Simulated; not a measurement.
# YCrO4: the effect of functional

Crystal: YCrO4.

```
Y Cr O
1.0
    -3.55600    3.55600    3.12550
     3.55600   -3.55600    3.12550
     3.55600    3.55600   -3.12550
Y Cr O
2 2 8
Cartesian
  0.0000 3.5560 1.5628
  0.0000 0.0000 0.0000
  3.5560 0.0000 1.5628
  0.0000 0.0000 3.1255
  1.2944 0.0000 4.1757
  3.5560 1.2944 2.6129
  2.2616 3.5560 1.0502
  3.5560 -1.2944 2.6129
  4.8504 0.0000 0.5126
  3.5560 2.2616 -1.0502
  2.2616 0.0000 0.5126
  0.0000 1.2944 2.0753
```

Alike in all runs:

```yaml
Program: an electronic-structure code
Task: band structure
Potentials_or_basis: all-electron LAPW, scalar-relativistic
Cutoff: 542 eV (chosen from the basis error)
Basis_error_allowed: 0.002 eV/atom
k_mesh: 6 × 6 × 6
Occupations: fermi-dirac, width 0.05 eV
Spin: collinear spin, ferromagnetic start
Starting_moments: "[0.0, 0.0, 3.0, 3.0, 0.0, 0.0, 0.0, 0.0, 0.0, 0.0, 0.0, 0.0] μB"
```

| functional | pressure (GPa) | moment (μB) | largest force (eV/Å) |
| --- | --- | --- | --- |
| LDA | -3.6 | 1.90 | 1.07 |
| PBEsol | 1.1 | 1.99 | 1.30 |
| r2SCAN | ? | ? | ? |

Problem. What does the run with functional r2SCAN give?

Solution. Pressure 2.9 GPa; moment 2.00 μB; largest force 1.27 eV/Å.

Caveats: only a ferromagnetic start was run, and an antiferromagnetic order may lie lower in energy; forces of over 1 eV/Å show positions far from the minimum, so gaps and moduli don't describe the material at rest.

Wall times with 12 atoms in the input: PBEsol band structure, 2.1 min; LDA band structure, 2.2 min; r2SCAN band structure, 11 min. They ran on 8 threads of Intel Xeon Platinum 8488C (Sapphire Rapids). Launch command: `dft run input.yaml --threads 8 --pin off --max-ram 28672MiB --backend cpu --events-out ev --progress --plain --runs-dir out`. Each time covers all that its run computed. The hosts were shared, and the program was a development build.
